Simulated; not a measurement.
**VAg3O4: a relaxation**

Aim: relax the cell and atoms of VAg3O4.

Method: DFT PBE+U, scalar-relativistic, plane waves, PAW.

2 further runs of the same task are left out: 2 set aside as unsound or not needed.

## 1. The system as given

The structure is tetragonal, space group I-42m (No. 121). Conventional cell: a = 4.979 Å, b = 4.979 Å, c = 9.727 Å, α = 90.00°, β = 90.00°, γ = 90.00°. V (site symmetry -42m) is surrounded by 4 O at 1.71 Å. Ag (site symmetry -42m) is surrounded by 4 O at 2.33 Å. Ag (site symmetry -4) is surrounded by 4 O at 2.31 Å. Around O (site symmetry m) lie 1 V at 1.71 Å and 3 Ag at 2.31 to 2.33 Å.

As a file:

```
V Ag O
1.0
    -2.48975    2.48975    4.86355
     2.48975   -2.48975    4.86355
     2.48975    2.48975   -4.86355
V Ag O
1 3 4
Cartesian
  0.0000 0.0000 0.0000
  0.0000 0.0000 4.8636
  2.4897 0.0000 2.4318
  0.0000 2.4897 2.4318
  1.4978 -1.4978 3.8879
  0.9919 0.9919 0.9756
  -1.4978 1.4978 3.8879
  1.4978 1.4978 5.8392
```

Source of the structure: the Crystallography Open Database.

## 2. Probe: one point at the start

input.yaml reads:

```yaml
crystal:
  lattice:
    - [-2.48975, 2.48975, 4.86355]
    - [2.48975, -2.48975, 4.86355]
    - [2.48975, 2.48975, -4.86355]
  atoms:
    - { symbol: V, position: [0.0, 0.0, 0.0], spin: 2.0 }
    - { symbol: Ag, position: [0.5, 0.5, 0.0] }
    - { symbol: Ag, position: [0.25, 0.75, 0.5] }
    - { symbol: Ag, position: [0.75, 0.25, 0.5] }
    - { symbol: O, position: [0.0989, 0.7005, 0.0] }
    - { symbol: O, position: [0.2995, 0.2995, 0.3984] }
    - { symbol: O, position: [0.7005, 0.0989, 0.0] }
    - { symbol: O, position: [0.9011, 0.9011, 0.6016] }
basis:
  ecutwfc: 420
kpoints:
  mp_grid: { grid: [6, 6, 6] }
hamiltonian:
  xc: pbe
  hubbard: { sites: [{ species: V, l: d, u_eff: 3.25 }] }
scf:
  occupations: { method: gaussian, width: 0.1 }
  lower_state_search: "off"
output:
  forces: true
  stress: true
  eigenvalues: true
  populations: true
magnetization:
  spin_polarized: true
```

Command:

```sh
$ dft run input.yaml --threads 2 --pin off --max-ram 5120MiB --backend cpu --events-out ev --progress --plain --runs-dir out
```

The program printed, shortened:

```text
[...]
SCF converged after 17 iterations
Magnetization: -0.0000 μB (47.0000 up, 47.0000 down)
Absolute magnetization: 0.0000 μB (∫|ρ↑−ρ↓|, with the PAW one-centre terms)
Spin contamination: 0.0000 ħ² per cell (⟨S²⟩ above its minimum at these occupations)
[...]
Free energy (F): -27948.877305 eV
[...]
E sigma→0 (E₀):  -27948.877304 eV
Entropy (-TS):   -0.000001 eV (-0.000 meV/atom)
Fermi energy:    9.392298 eV
[...]
--- Forces (eV/Å), atoms counted from 1 ---
  atom   1  V      0.00000000    -0.00000000     0.00000000
  atom   2  Ag     0.00000000    -0.00000000     0.00000000
  atom   3  Ag    -0.00000000     0.00000000    -0.00000000
  atom   4  Ag    -0.00000000    -0.00000000    -0.00000000
  atom   5  O     -0.53509118     0.53509118    -0.56411589
  atom   6  O      0.53509118     0.53509118     0.56411589
  atom   7  O      0.53509118    -0.53509118    -0.56411589
  atom   8  O     -0.53509118    -0.53509118     0.56411589
[...]
--- Stress (GPa, compression-positive) ---
        5.787802       0.000000      -0.000000
        0.000000       5.787802       0.000000
        0.000000       0.000000       5.966008
  P = ⅓ Tr σ = 5.8472 GPa (58.472 kbar)
--- Band table (eV; the first three rows and the last of 60) ---
[...]
Occupation matrices written to <dir>
--- Löwdin populations: 8 sites ---
  site symbol       q [e]    m [muB]
     0      V     11.6275     0.0000
     1     Ag     18.2972    -0.0000
     2     Ag     18.2848    -0.0000
     3     Ag     18.2848    -0.0000
     4      O      6.7797    -0.0000
     5      O      6.7797    -0.0000
     6      O      6.7797    -0.0000
     7      O      6.7797    -0.0000
  spilling = 0.004117 (of n_electrons = 94.000000)
```

Wall time 32 s (2 threads of AMD EPYC 7B13 (Zen 3), shared host); peak memory 0.75 GiB.

Per atom:

```csv
atom,Löwdin electrons
V1,11.63
Ag2,18.30
Ag3,18.28
Ag4,18.28
O5,6.78
O6,6.78
O7,6.78
O8,6.78
```

The Löwdin counts miss 0.39 of the 94 electrons, which the atomic orbitals do not span, so they are no charges.

The probe gives pressure 5.8 GPa, largest force 0.94 eV/Å, gap on this mesh 0.55 eV. By this gap the next run takes a mesh of 10×10×10 and a smearing of 0.02 eV.

(Part 1 of 2 ends here.)
